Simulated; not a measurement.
Runs of the program on Ba. The cell holds a slab with vacuum, 2 atoms: a = 3.910 Å, b = 4.141 Å, c = 20.700 Å, α = 90.00°, β = 90.00°, γ = 118.17°.

```tsv
level	cutoff (eV)	gap on the mesh (eV)	largest force (eV/Å)	work function (eV)
r2SCAN	96	none	0.19	(a)
LDA	96	none	0.21	2.65
PBE	96	none	0.19	2.51
PBEsol	96	none	0.20	(b)
revPBE	96	none	0.18	2.42
RPBE	97	none	0.18	2.42
```

Alike in all rows: task work function; potentials or basis all-electron LAPW, scalar-relativistic; no spin polarisation; cell as given; k mesh 8 × 8 × 1; smearing fermi-dirac 0.05 eV; basis error allowed 0.001 eV/atom.

**Question.** Fill in the values left out.

**Answer.** (a) 2.58; (b) 2.55.

A k mesh can miss the band edges, and the runs leave out spin-orbit coupling on Ba.

A gap of «none» marks a metal or a gap under the smearing width.

Cost: 6 timed runs behind this took 10 to 15 s of wall time each (median 12 s), on 4 threads of Arm Neoverse N1. The hosts were shared, and the program was a development build.
